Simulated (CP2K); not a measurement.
# TaP (I4_1md) in CP2K: reference runs, part 2 of 2

CP2K 2026.2.

## Step 5: Single point, PBE, 15.44 Å³/atom (volume scaled by 0.98)

Input file tap_eos.inp:

```
&GLOBAL
  PROJECT tap_eos
  RUN_TYPE ENERGY_FORCE
  PRINT_LEVEL LOW
&END GLOBAL
&FORCE_EVAL
  METHOD QS
  STRESS_TENSOR ANALYTICAL
  &DFT
    BASIS_SET_FILE_NAME BASIS_MOLOPT_UZH
    POTENTIAL_FILE_NAME POTENTIAL_UZH
    WFN_RESTART_FILE_NAME previous-RESTART.kp
    &MGRID
      CUTOFF 450
      REL_CUTOFF 60
      NGRIDS 4
    &END MGRID
    &QS
      METHOD GPW
      EPS_DEFAULT 1.0E-10
    &END QS
    &KPOINTS
      SCHEME MONKHORST-PACK 11 11 11
      GAMMA_CENTERED T
      SYMMETRY T
      SYMMETRY_BACKEND SPGLIB
    &END KPOINTS
    &SCF
      SCF_GUESS RESTART
      EPS_SCF 1.0E-6
      MAX_SCF 100
      ADDED_MOS 20
      CHOLESKY OFF
      EPS_EIGVAL 1.0E-7
      &DIAGONALIZATION ON
        ALGORITHM STANDARD
      &END DIAGONALIZATION
      &MIXING ON
        METHOD BROYDEN_MIXING
        ALPHA 0.4
        BETA 1.5
        NBUFFER 8
      &END MIXING
      &SMEAR ON
        METHOD FERMI_DIRAC
        ELECTRONIC_TEMPERATURE [K] 580.226
      &END SMEAR
    &END SCF
    &XC
      &XC_FUNCTIONAL PBE
      &END XC_FUNCTIONAL
    &END XC
    &PRINT
      &KPOINTS ON
      &END KPOINTS
      &MULLIKEN ON
      &END MULLIKEN
      &MO ON
        ENERGIES T
        OCCUPATION_NUMBERS T
        &EACH
          QS_SCF 0
        &END EACH
        ADD_LAST NUMERIC
      &END MO
    &END PRINT
  &END DFT
  &SUBSYS
    &CELL
      ABC 6.1251151345 6.1251151345 6.1251151345
      ALPHA_BETA_GAMMA 148.7188640210 148.7188640210 44.8252888985
      PERIODIC XYZ
    &END CELL
    &COORD
      SCALED
      Ta  0.7495844200 0.7495844200 0.0000000000
      Ta  0.4995844200 0.9995844200 0.5000000000
      P   0.1664175700 0.1664175700 0.0000000000
      P   0.9164175700 0.4164175700 0.5000000000
    &END COORD
    &KIND Ta
      BASIS_SET TZVP-MOLOPT-PBE-GTH-q13
      POTENTIAL GTH-PBE-q13
    &END KIND
    &KIND P
      BASIS_SET TZVP-MOLOPT-PBE-GTH-q5
      POTENTIAL GTH-PBE-q5
    &END KIND
    &PRINT
      &ATOMIC_COORDINATES ON
      &END ATOMIC_COORDINATES
      &CELL ON
      &END CELL
    &END PRINT
  &END SUBSYS
  &PRINT
    &FORCES ON
    &END FORCES
    &STRESS_TENSOR ON
    &END STRESS_TENSOR
  &END PRINT
&END FORCE_EVAL
```

Started as:

```sh
> OMP_NUM_THREADS=1 cp2k.psmp -i tap_eos.inp -o tap_eos.out
```

Results (log left out):

* Free energy: -3528.6213 eV
* Pressure: 5.2 GPa
* Largest force: 0.019 eV/Å
* Band gap on the k mesh: none (metal or under the smearing width)
* Mulliken charges: Ta +0.09; P -0.09 e

Caveat: Mulliken charges move with the basis; the basis of atomic orbitals isn't converged, which shifts pressures, moduli and gaps.

## Step 6: Single point, PBE, 16.07 Å³/atom (volume scaled by 1.02)

Changes to tap_eos.inp since step 5:

```diff
@@ -69,4 +69,4 @@
     &CELL
-      ABC 6.1251151345 6.1251151345 6.1251151345
-      ALPHA_BETA_GAMMA 148.7188640210 148.7188640210 44.8252888985
+      ABC 6.2073412568 6.2073412567 6.2073412568
+      ALPHA_BETA_GAMMA 148.7188640211 148.7188640207 44.8252888982
       PERIODIC XYZ
```

Potentials or basis: POTENTIAL_UZH Ta GTH-PBE-q13, P GTH-PBE-q5; TZVP-MOLOPT-PBE-GTH basis.

Started as:

```sh
> OMP_NUM_THREADS=1 cp2k.psmp -i tap_eos.inp -o tap_eos.out
```

The run converged. Its results:

* Free energy: -3528.6342 eV
* Pressure: -3.2 GPa
* Largest force: 0.005 eV/Å
* Band gap on the k mesh: none (metal or under the smearing width)
* Mulliken charges: Ta +0.10; P -0.10 e

Caveat: Mulliken charges move with the basis; the basis of atomic orbitals isn't converged, which shifts pressures, moduli and gaps.

## Step 7: Single point, PBE, 15.13 Å³/atom (volume scaled by 0.96)

Changes to tap_eos.inp since step 6:

```diff
@@ -69,4 +69,4 @@
     &CELL
-      ABC 6.2073412568 6.2073412567 6.2073412568
-      ALPHA_BETA_GAMMA 148.7188640211 148.7188640207 44.8252888982
+      ABC 6.0831609744 6.0831609744 6.0831609744
+      ALPHA_BETA_GAMMA 148.7188640213 148.7188640207 44.8252888981
       PERIODIC XYZ
```

Started as:

```sh
> OMP_NUM_THREADS=1 cp2k.psmp -i tap_eos.inp -o tap_eos.out
```

The run converged. Its results:

```
Free energy            : -3528.5617 eV
Pressure               : 10.1 GPa
Largest force          : 0.028 eV/Å
Band gap on the k mesh : none (metal or under the smearing width)
Mulliken charges       : Ta +0.08; P -0.08 e
```

Caveat: Mulliken charges move with the basis; the basis of atomic orbitals isn't converged, which shifts pressures, moduli and gaps.

## Step 8: Single point, PBE, 16.39 Å³/atom (volume scaled by 1.04)

Changes to tap_eos.inp since step 7:

```diff
@@ -69,4 +69,4 @@
     &CELL
-      ABC 6.0831609744 6.0831609744 6.0831609744
-      ALPHA_BETA_GAMMA 148.7188640213 148.7188640207 44.8252888981
+      ABC 6.2476497970 6.2476497970 6.2476497970
+      ALPHA_BETA_GAMMA 148.7188640210 148.7188640210 44.8252888976
       PERIODIC XYZ
```

Started as:

```sh
> OMP_NUM_THREADS=1 cp2k.psmp -i tap_eos.inp -o tap_eos.out
```

Results (log left out):

```yaml
Free_energy: -3528.5944 eV
Pressure: -6.8 GPa
Band_gap_on_the_k_mesh: none (metal or under the smearing width)
Mulliken_charges: Ta +0.10; P -0.10 e
```

Caveat: Mulliken charges move with the basis; the basis of atomic orbitals isn't converged, which shifts pressures, moduli and gaps.

## Step 9: Single point, PBE, 14.81 Å³/atom (volume scaled by 0.94)

Changes to tap_eos.inp since step 8:

```diff
@@ -69,4 +69,4 @@
     &CELL
-      ABC 6.2476497970 6.2476497970 6.2476497970
-      ALPHA_BETA_GAMMA 148.7188640210 148.7188640210 44.8252888976
+      ABC 6.0406199954 6.0406199954 6.0406199955
+      ALPHA_BETA_GAMMA 148.7188640206 148.7188640210 44.8252888979
       PERIODIC XYZ
```

Potentials or basis: POTENTIAL_UZH Ta GTH-PBE-q13, P GTH-PBE-q5; TZVP-MOLOPT-PBE-GTH basis.

Started as:

```sh
> OMP_NUM_THREADS=1 cp2k.psmp -i tap_eos.inp -o tap_eos.out
```

It converged, with:

| Quantity | Value |
| --- | --- |
| Free energy | -3528.4613 eV |
| Pressure | 15.5 GPa |
| Largest force | 0.037 eV/Å |
| Band gap on the k mesh | none (metal or under the smearing width) |
| Mulliken charges | Ta +0.08; P -0.08 e |

Caveat: Mulliken charges move with the basis; the basis of atomic orbitals isn't converged, which shifts pressures, moduli and gaps.

## Step 10: Single point, PBE, 16.70 Å³/atom (volume scaled by 1.06)

Changes to tap_eos.inp since step 9:

```diff
@@ -69,4 +69,4 @@
     &CELL
-      ABC 6.0406199954 6.0406199954 6.0406199955
-      ALPHA_BETA_GAMMA 148.7188640206 148.7188640210 44.8252888979
+      ABC 6.2874448176 6.2874448176 6.2874448177
+      ALPHA_BETA_GAMMA 148.7188640214 148.7188640207 44.8252888979
       PERIODIC XYZ
```

Potentials or basis: POTENTIAL_UZH Ta GTH-PBE-q13, P GTH-PBE-q5; TZVP-MOLOPT-PBE-GTH basis.

Started as:

```sh
> OMP_NUM_THREADS=1 cp2k.psmp -i tap_eos.inp -o tap_eos.out
```

tap_eos.out:

```text

 CP2K| version string:                                       CP2K version 2026.2
 CP2K| Input file name                                               tap_eos.inp

 GLOBAL| Force Environment number                                              1
 GLOBAL| Basis set file name                                    BASIS_MOLOPT_UZH
 GLOBAL| Potential file name                                       POTENTIAL_UZH
 GLOBAL| MM Potential file name                                     MM_POTENTIAL
 GLOBAL| Coordinate file name                                      __STD_INPUT__
 GLOBAL| Method name                                                        CP2K
 GLOBAL| Project name                                                    tap_eos
 GLOBAL| Run type                                                   ENERGY_FORCE
 GLOBAL| FFT library                                                       FFTW3
[... 6 lines left out ...]
 GLOBAL| Total number of message passing processes                             1
 GLOBAL| Number of threads for this process                                    1
 GLOBAL| CPU model name                                            AMD EPYC 9R14

[... 801 lines left out ...]
 !-----------------------------------------------------------------------------!

 ENERGY| Total FORCE_EVAL ( QS ) energy [hartree]           -129.671018274508668

 FORCES| Atomic forces [hartree/bohr]
 FORCES|   Atom     x               y               z               |f|
 FORCES|      1  1.23390510E-04  5.08701759E-05 -4.74154511E-09   1.33465324E-04
 FORCES|      2  1.27004587E-04  5.23754875E-05 -2.19968070E-09   1.37380336E-04
 FORCES|      3 -1.25498881E-04 -5.17461728E-05 -3.79457835E-09   1.35748427E-04
 FORCES|      4 -1.25482555E-04 -5.17415988E-05  1.05165472E-08   1.35731591E-04
 FORCES| Sum    -5.86339426E-07 -2.42108203E-07 -2.19256915E-10
 FORCES| Total atomic force                                       6.34358221E-07

 STRESS| Analytical stress tensor [bar]
 STRESS|                        x                   y                   z
 STRESS|      x       -9.48238046842E+04   3.83153050817E+03  -2.27149822506E-02
 STRESS|      y        3.83153050817E+03  -1.02534366067E+05   1.21968418947E-02
 STRESS|      z       -2.27149822506E-02   1.21968418947E-02  -1.04115467061E+05
 STRESS| 1/3 Trace                                            -1.00491212604E+05
 STRESS| Determinant                                          -1.01075483615E+15

 STRESS| Eigenvectors and eigenvalues of the analytical stress tensor [bar]
 STRESS|                        1                   2                   3
 STRESS| Eigenvalues  -1.04115467475E+05  -1.04114507231E+05  -9.32436631065E+04
 STRESS|      x           0.007918424582     -0.381173471887      0.924469622476
 STRESS|      y          -0.019196668488      0.924270290988      0.381255710929
 STRESS|      z           0.999784369987      0.020765681463     -0.000001503816
```

Results:

```yaml
Free_energy: -3528.5279 eV
Pressure: -10.0 GPa
Largest_force: 0.007 eV/Å
Band_gap_on_the_k_mesh: none (metal or under the smearing width)
Mulliken_charges: Ta +0.10; P -0.10 e
```

Caveat: Mulliken charges move with the basis; the basis of atomic orbitals isn't converged, which shifts pressures, moduli and gaps.

## Step 11: Equation of state, PBE

Potentials or basis: POTENTIAL_UZH Ta GTH-PBE-q13, P GTH-PBE-q5; TZVP-MOLOPT-PBE-GTH basis.

No new run: the results of the series are fitted here.

Results:

- Equilibrium volume: 15.81 Å³/atom
- Bulk modulus at fixed shape and positions: 206 GPa
- Pressure derivative of the bulk modulus: 4.2

Energy against volume, from the lowest point:
| volume (Å³/atom) | energy (meV/atom) |
| --- | --- |
| 14.811 | 45.75 |
| 15.126 | 20.66 |
| 15.441 | 5.75 |
| 15.756 | 0.00 |
| 16.071 | 2.51 |
| 16.386 | 12.46 |
| 16.702 | 29.11 |

Caveat: the cell was scaled at fixed shape and fractional positions, which overstates the stiffness of a crystal with free parameters, most of all of layers and chains; the basis of atomic orbitals isn't converged, which shifts pressures, moduli and gaps. Spin-orbit coupling is left out, which matters for the levels of Ta.

## Step 12: Overview

```csv
task,cell,NGRIDS,gap on the mesh (eV),pressure (GPa),largest force (eV/Å)
single point,as given,5,none,0.7,0.01
single point,"atoms moved at random, drawn with an rms of 0.05 Å",5,none,1.1,0.82
equation of state,as given,4,-,-,-
```

Alike in all rows: level PBE; potentials or basis POTENTIAL_UZH Ta GTH-PBE-q13, P GTH-PBE-q5; TZVP-MOLOPT-PBE-GTH basis; no spin polarisation; k mesh 11 × 11 × 11; smearing fermi-dirac 0.05 eV.

Caveats: the basis of atomic orbitals isn't converged, which shifts pressures, moduli and gaps; the cell was scaled at fixed shape and fractional positions, which overstates the stiffness of a crystal with free parameters, most of all of layers and chains (some runs).

Total energies depend on the potentials used, so only differences within one code and one set of settings carry meaning.
